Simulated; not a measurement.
Input and command of a calculation (plane waves; scalar-relativistic PAW potentials unless the input names others):

```yaml
crystal:
  lattice:
    - [4.0583734772, 0.0, 0.0]
    - [-2.0291867386, 3.5146545284, 7.77981e-05]
    - [0.0, 2.3431741059, 3.2445628767]
  atoms:
    - { symbol: Ga, position: [0.0009444199, 0.0018888398, -0.0028258842], spin: 4.0 }
    - { symbol: As, position: [0.7490555801, 0.4981111602, 0.7528258842], spin: 0.5 }
basis:
  ecutwfc: 420
  xc_grid: 3
kpoints:
  mp_grid: { grid: [9, 9, 11] }
hamiltonian:
  xc: pbesol
scf:
  occupations: { method: gaussian, width: 0.02 }
output:
  forces: true
  eigenvalues: true
  stress: true
magnetization:
  spin_polarized: true
```

```bash
dft run input.yaml --threads 4 --pin off --max-ram 10240MiB --backend cpu --events-out ev --progress --plain --runs-dir out
```

Abridged log:
```
Warning: 4 symmetry operations that the atoms keep within the bar at which the run's group was sought (crystal.symmetry.tolerance 1.0e-5, or twice it) were not taken beside the 2 unitary ones that the detection took (of a slab, those that keep its plane). ...
Basis set: ecut = 420 eV, 917 PW (Γ), exchange–correlation on 90×90×81 points (27 copies of the dense FFT grid, shifted against one another)
Bands: 21, of which v1, the nominal top of the filled ones, is band 14 counted from 1 (13 counted from 0)
Symmetry: 2 space group operations
k-points: 250 of 891 (time reversal used)
SCF iter   1: F=—  HF=-8554.063199 eV  |F-HF|=—  |Δ(HF+E_count)|=         —  Δρ=2.77e-1 (↑2.77e-1 ↓2.77e-1) dr2=6.39e-1  dr2_m=3.24e1  M=0.002 μB ∫|m|=0.237 μB  β_m=0.30  ethr=2.28e-3  ⟨swp⟩=1.0  Hψ=68682  notcnv=0
SCF iter   2: F=—  HF=-8555.395832 eV  |F-HF|=—  |Δ(HF+E_count)|=    1.33e0  Δρ=1.98e-1 (↑1.93e-1 ↓1.98e-1) dr2=1.74e-1  dr2_m=1.61e1  M=0.002 μB ∫|m|=0.181 μB  β_m=0.30  ethr=2.28e-3  ⟨swp⟩=2.4  Hψ=16062  notcnv=0
SCF iter   3: F=—  HF=-8556.107878 eV  |F-HF|=—  |Δ(HF+E_count)|=   7.12e-1  Δρ=1.39e-1 (↑1.36e-1 ↓1.39e-1) dr2=2.54e-2  dr2_m=8.04e0  M=0.002 μB ∫|m|=0.137 μB  β_m=0.30  ethr=6.22e-4  ⟨swp⟩=2.1  Hψ=15086  notcnv=0  defer=147
SCF iter   4: F=—  HF=-8556.476837 eV  |F-HF|=—  |Δ(HF+E_count)|=   3.69e-1  Δρ=9.73e-2 (↑9.68e-2 ↓9.73e-2) dr2=8.23e-4  dr2_m=3.99e0  M=0.002 μB ∫|m|=0.103 μB  β_m=0.30  ethr=9.08e-5  ⟨swp⟩=2.5  Hψ=19385  notcnv=0  defer=291
SCF iter   5: F=—  HF=-8556.661903 eV  |F-HF|=—  |Δ(HF+E_count)|=   1.85e-1  Δρ=6.86e-2 (↑6.82e-2 ↓6.86e-2) dr2=7.74e-5  dr2_m=1.99e0  M=0.001 μB ∫|m|=0.078 μB  β_m=0.30  ethr=2.94e-6  ⟨swp⟩=2.1  Hψ=19189  notcnv=0  defer=296
SCF iter   6: F=—  HF=-8556.755014 eV  |F-HF|=—  |Δ(HF+E_count)|=   9.31e-2  Δρ=4.84e-2 (↑4.81e-2 ↓4.84e-2) dr2=2.18e-5  dr2_m=9.88e-1  M=0.000 μB ∫|m|=0.060 μB  β_m=0.30  ethr=2.76e-7  ⟨swp⟩=3.1  Hψ=23256  notcnv=0  defer=333
SCF iter   7: F=—  HF=-8556.801903 eV  |F-HF|=—  |Δ(HF+E_count)|=   4.69e-2  Δρ=3.40e-2 (↑3.40e-2 ↓3.40e-2) dr2=3.02e-7  dr2_m=4.91e-1  M=0.000 μB ∫|m|=0.045 μB  β_m=0.30  ethr=7.79e-8  ⟨swp⟩=3.3  Hψ=23800  notcnv=0  defer=375
Mixer restart at iter 7: flushing history
spin-set hold released at iteration 7 (site moments contracting): the magnetisation degrees of freedom join the quasi-Newton model from the next iteration; the mixer history was flushed
SCF iter   8: F=—  HF=-8556.825546 eV  |F-HF|=—  |Δ(HF+E_count)|=   2.36e-2  Δρ=2.40e-2 (↑2.40e-2 ↓2.40e-2) dr2=2.16e-7  dr2_m=2.44e-1  M=0.000 μB ∫|m|=0.035 μB  β_m=0.65  ethr=1.08e-9  ⟨swp⟩=3.8  Hψ=29279  notcnv=0  defer=391
SCF iter   9: F=—  HF=-8556.849796 eV  |F-HF|=—  |Δ(HF+E_count)|=   2.43e-2  Δρ=2.44e-4 (↑2.42e-4 ↓2.44e-4) dr2=4.76e-7  dr2_m=2.49e-5  M= 0.000 μB ∫|m|=0.005 μB  β_m=0.82  ethr=7.71e-10  ⟨swp⟩=5.0  Hψ=44603  notcnv=0  defer=398
SCF iter  10: F=—  HF=-8556.849835 eV  |F-HF|=—  |Δ(HF+E_count)|=   3.89e-5  Δρ=8.97e-5 (↑8.97e-5 ↓8.74e-5) dr2=6.42e-7  dr2_m=3.16e-6  M= 0.000 μB ∫|m|=0.002 μB  β_m=0.91  ethr=7.71e-10  ⟨swp⟩=3.0  Hψ=20161  notcnv=0  defer=398
SCF iter  11: F=—  HF=-8556.849844 eV  |F-HF|=—  |Δ(HF+E_count)|=   8.75e-6  Δρ=4.98e-5 (↑4.73e-5 ↓4.98e-5) dr2=3.51e-6  dr2_m=1.01e-7  M= 0.000 μB ∫|m|=0.000 μB  β_m=0.67  ethr=7.71e-10  ⟨swp⟩=3.0  Hψ=20392  notcnv=0  defer=398
SCF iter  12: F=—  HF=-8556.849841 eV  |F-HF|=—  |Δ(HF+E_count)|=   2.90e-6  Δρ=1.45e-5 (↑1.36e-5 ↓1.45e-5) dr2=8.08e-9  dr2_m=8.27e-8  M=0.000 μB ∫|m|=0.000 μB  β_m=0.83  ethr=3.57e-10  ⟨swp⟩=4.6  Hψ=50571  notcnv=0
SCF iter  13: F=—  HF=-8556.849841 eV  |F-HF|=—  |Δ(HF+E_count)|=   2.16e-7  Δρ=3.10e-6 (↑3.10e-6 ↓1.40e-6) dr2=8.86e-9  dr2_m=1.16e-9  M=0.000 μB ∫|m|=0.000 μB  β_m=0.67  ethr=2.88e-11  ⟨swp⟩=4.9  Hψ=42646  notcnv=0
SCF iter  14: F=-8556.849841 eV  HF=-8556.849841 eV  |F-HF|=5.46e-12  |Δ(HF+E_count)|=   8.34e-9  Δρ=2.90e-7 (↑1.87e-7 ↓2.90e-7) dr2=3.25e-11  dr2_m=1.92e-11  M=0.000 μB ∫|m|=0.000 μB  ethr=2.88e-11  ⟨swp⟩=3.9  Hψ=28480  notcnv=0
SCF 1 converged in 14 iterations: F = -8556.849841 eV  dr2 = 3.25e-11
WARN: the starting moments were not kept: the SCF closed with an absolute magnetisation of 1.4e-6 μB, where they sum to 4.5 μB in size (2 sites). That is at most 0.1 of that sum. Measured as dr2_m measures the in/out step, that magnetisation stands 3.4e-13 eV from none, at or under the dr2_threshold of 1.0e-7 eV: it is no larger than a step whose dr2_m would equal this threshold. The system may hold no moment; this SCF shows only that its start led to no more than that. To try another start: raise the starting moments (crystal.atoms[].spin, magnetization.per_species, magnetization.initial_magn ...
SCF converged after 14 iterations
Magnetization: 0.0000 μB (14.0000 up, 14.0000 down)
Absolute magnetization: 0.0000 μB (∫|ρ↑−ρ↓|, with the PAW one-centre terms)
Spin contamination: 0.0000 ħ² per cell (⟨S²⟩ above its minimum at these occupations)
Per-site moments (μB) at R_I (Å): [(3.93123663e-7, 1.01133469), (-2.34375699e-7, 1.01133469)]
Free energy (F): -8556.849841 eV
Harris-Foulkes:  -8556.849841 eV  (|F-HF|=5.46e-12)
Internal energy: -8556.849841 eV  (E = F + TS)
E sigma→0 (E₀):  -8556.849841 eV
Fermi energy:    7.902173 eV
--- Forces (eV/Å), atoms counted from 1 ---
  atom   1  Ga     0.00000000    -0.00002150    -0.00325564
  atom   2  As     0.00000000     0.00002152     0.00325567
--- Stress (GPa, compression-positive) ---
       -2.119395       0.000000       0.000000
        0.000000      -2.123020       0.000069
        0.000000       0.000069       0.079538
  P = ⅓ Tr σ = -1.3876 GPa (-13.876 kbar)
```

Apart from outputs and empty bands, the input differs from a reference run on usual settings in basis.xc_grid: not typed → 3; magnetization: not typed → {"spin_polarized": true} (random starting moments). The reference, at the same geometry (not necessarily relaxed), gave pressure -1.39 GPa, largest force 0.003 eV/Å, gap on the mesh 0.19 eV. This run converged in 14 SCF iterations (reference: 6) with an energy at zero smearing within 0.01 meV/atom of the reference's, pressure -1.39 GPa, largest force 0.003 eV/Å, gap on the mesh 0.19 eV.

The run took 6 s on 4 threads of AMD EPYC 9R45 96-Core Processor (Zen 5) (shared host), peak memory 0.8 GiB.